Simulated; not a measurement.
Input and command of a calculation (plane waves; scalar-relativistic PAW potentials unless the input names others):

```yaml
crystal:
  lattice:
    - [3.7240006046, 0.0, 0.0]
    - [-1.8620003023, 3.2250791273, 0.0]
    - [0.0, 0.0, 5.062]
  atoms:
    - { symbol: Pt, position: [0.0, 0.0, 0.0] }
    - { symbol: Se, position: [0.3496120037, 0.6992240074, 0.25] }
    - { symbol: Se, position: [0.6503879963, 0.3007759926, 0.75] }
basis:
  ecutwfc: 420
kpoints:
  mp_grid: { grid: [12, 12, 10] }
hamiltonian:
  xc: pbe
  dispersion: d3bj
scf:
  occupations: { method: gaussian, width: 0.15 }
  max_iter: 50
output:
  forces: true
  eigenvalues: true
  stress: true
total_charge: 0.5
```

```bash
dft run input.yaml --threads 2 --pin off --max-ram 5120MiB --backend cpu --events-out ev --progress --plain --runs-dir out
```

Abridged log:
```
Basis set: ecut = 420 eV, 1205 PW (Γ), exchange–correlation on 50×50×72 points (8 copies of the dense FFT grid, shifted against one another)
Bands: 30, of which v1, the nominal top of the filled ones, is band 25 counted from 1 (24 counted from 0)
Symmetry: 4 space group operations
k-points: 398 of 1440
SCF iter   1: F=—  HF=-23470.440773 eV  |F-HF|=—  |Δ(HF+E_count)|=         —  Δρ=4.29e-2  dr2=1.52e0  ethr=1.77e-3  ⟨swp⟩=5.1  Hψ=45777  notcnv=0
SCF iter   2: F=—  HF=-23470.506423 eV  |F-HF|=—  |Δ(HF+E_count)|=   6.57e-2  Δρ=5.09e-2  dr2=2.72e0  ethr=1.77e-3  ⟨swp⟩=3.0  Hψ=28253  notcnv=0  defer=385
SCF iter   3: F=—  HF=-23470.009828 eV  |F-HF|=—  |Δ(HF+E_count)|=   4.97e-1  Δρ=3.32e-3  dr2=2.84e-3  ethr=1.77e-3  ⟨swp⟩=2.4  Hψ=22154  notcnv=0  defer=391
SCF iter   4: F=—  HF=-23470.008955 eV  |F-HF|=—  |Δ(HF+E_count)|=   8.73e-4  Δρ=9.06e-4  dr2=7.50e-4  ethr=5.73e-6  ⟨swp⟩=2.0  Hψ=22126  notcnv=0  defer=391
SCF iter   5: F=—  HF=-23470.008702 eV  |F-HF|=—  |Δ(HF+E_count)|=   2.54e-4  Δρ=1.85e-4  dr2=2.37e-5  ethr=1.51e-6  ⟨swp⟩=2.0  Hψ=19546  notcnv=0  defer=391
SCF iter   6: F=—  HF=-23470.008680 eV  |F-HF|=—  |Δ(HF+E_count)|=   2.15e-5  Δρ=4.32e-5  dr2=9.96e-7  ethr=4.78e-8  ⟨swp⟩=2.4  Hψ=18056  notcnv=0  defer=391
SCF iter   7: F=—  HF=-23470.008681 eV  |F-HF|=—  |Δ(HF+E_count)|=   4.07e-7  Δρ=1.24e-5  dr2=1.17e-7  ethr=2.02e-10  ⟨swp⟩=9.9  Hψ=57802  notcnv=0
SCF iter   8: F=-23470.008681 eV  HF=-23470.008681 eV  |F-HF|=4.26e-10  |Δ(HF+E_count)|=   2.49e-8  Δρ=2.43e-6  dr2=2.28e-9  ethr=2.02e-10  ⟨swp⟩=5.0  Hψ=45743  notcnv=0
SCF 1 converged in 8 iterations: F = -23470.008681 eV  dr2 = 2.28e-9
SCF converged after 8 iterations
Free energy (F): -23470.008681 eV
Harris-Foulkes:  -23470.008681 eV  (|F-HF|=4.26e-10)
Internal energy: -23469.999363 eV  (E = F + TS)
E sigma→0 (E₀):  -23470.004022 eV
Entropy (-TS):   -0.009318 eV (-3.106 meV/atom)
Fermi energy:    12.412153 eV
  E_disp       = -1.431314  (pairwise vdW)
--- Forces (eV/Å), atoms counted from 1 ---
  atom   1  Pt     0.00000000     0.00000000     0.00000000
  atom   2  Se     0.00000000    -0.71283097     0.57697627
  atom   3  Se     0.00000000     0.71283097    -0.57697627
--- Stress (GPa, compression-positive) ---
        5.454159       0.000000       0.000000
        0.000000      -1.587603      -5.280057
        0.000000      -5.280057      -0.115526
  P = ⅓ Tr σ = 1.2503 GPa (12.503 kbar)
```

Task: What is wrong with this input?

Result: The fault is a net charge on a solid that should be neutral, 0.5 electrons a cell too few, offset by a uniform background, so that energy and pressure hang on that convention (total_charge: not typed → 0.5, the first being the value of the sound run). Setting it back cures it. The run converged all the same, with a total energy on another zero, pressure 1.25 GPa (with the neutralising background of the charged cell), largest force 0.917 eV/Å, no gap on the mesh, so convergence alone doesn't show that an input is right. A reference run from the same start on usual settings converged with pressure 4.34 GPa, largest force 1.138 eV/Å, no gap on the mesh.

Time: 17 s on 2 threads of Arm Neoverse V2, with other jobs on the host, peak memory 0.72 GiB.